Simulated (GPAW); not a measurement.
**GaP in GPAW: the effect of volume scale**

Crystal: GaP.

```
CELL_PARAMETERS angstrom
3.91707 0.00000 0.00000
-1.95853 3.39228 0.00000
0.00000 0.00000 6.45714
ATOMIC_POSITIONS crystal
Ga 0.33333 0.66667 0.00005
Ga 0.66667 0.33333 0.50005
P 0.33333 0.66667 0.37395
P 0.66667 0.33333 0.87395
```

Measurements of this composition are mostly on another form, of space group No. 216.

Alike in all runs:

- Program: GPAW 26.7.0
- Task: dielectric tensor
- Functional: LDA
- Potentials or basis: the program's PAW data sets (release 1.2.1) made for this functional
- Cutoff: 500 eV
- Basis: pw
- k mesh: 7 × 7 × 4
- Occupations: fermi-dirac, width 0.001 eV
- Spin: no spin polarisation

```tsv
volume scale	gap on the mesh (eV)	dielectric constant (mean)
1.06	?	?
0.94	1.37	9.53
0.96	1.36	9.63
0.98	1.30	9.76
1	1.25	9.92
1.02	1.19	10.10
1.04	1.14	10.32
```

Task: What does the run with volume scale 1.06 give?

Result: gap on the mesh 1.09 eV; dielectric constant 10.61 mean.

Worked out: A parabola through the other rows of the gap on the mesh, of slope -3.69 eV per unit of volume scale there, extrapolates to 1.06 eV, against the run's 1.09. A parabola through the other rows of the dielectric constant, of slope 12.9  per unit of volume scale there, extrapolates to 10.56 , against the run's 10.61.

Caveats: the long-wavelength limit can be off by a per cent or two; an odd mesh through Γ misses points on the zone boundary, where band edges often lie.

Runs at the PBE level aren't shown here.

Cost: 7 timed runs behind this (inputs of 4 atoms) took 1.7 to 3.5 min of wall time each (median 2.2 min), on one thread of Arm Neoverse V2 or Intel Xeon Platinum 8375C (Ice Lake). The hosts were shared with other jobs, which can slow a run.
